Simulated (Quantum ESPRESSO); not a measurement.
Crystal: LaSe.

```
CELL_PARAMETERS angstrom
3.71358 0.00000 0.00000
0.00000 3.71358 0.00000
0.00000 0.00000 3.71358
ATOMIC_POSITIONS crystal
La 0.00000 0.00000 0.00000
Se 0.50000 0.50000 0.50000
```

The cell comes from a database or a generator and needn't be the stable form of this composition.

```yaml
Program: Quantum ESPRESSO 7.5
Task: single point
Functional: PBE
Potentials_or_basis: SSSP 1.3 efficiency PBE
Cutoff: 748 eV
Density_cutoff: 5987 eV
k_mesh: 7 × 7 × 7
Occupations: fermi-dirac, width 0.05 eV
Spin: no spin polarisation
```

On this cell: pressure 0.1 GPa; largest force zero by symmetry; band gap on the k mesh none (metal or under the smearing width).

The same run follows on a disturbed copy (atoms moved at random, drawn with an rms of 0.05 Å):

```
La Se
1.0
     3.71358    0.00000    0.00000
     0.00000    3.71358    0.00000
     0.00000    0.00000    3.71358
La Se
1 1
Direct
  0.99878 0.99687 0.00409
  0.50200 0.48988 0.50582
```

Question: What changes?

Answer: The energy (extrapolated to zero smearing) moves by +0.6 meV/atom; pressure 0.1 GPa; largest force 0.087 eV/Å; band gap on the k mesh none (metal or under the smearing width).

Forces in eV/Å, atoms in the order of the input:
```
La   0.035 -0.077  0.019
Se  -0.035  0.077 -0.019
```

Time and hardware: of two timed runs behind this (PBE single point; inputs of 2 atoms), the shorter took 98 s of wall time and the longer 4.4 min, on one thread of Arm Neoverse V1. Launch command: `OMP_NUM_THREADS=1 pw.x -in pw.in > pw.out`. The hosts were shared with other jobs.
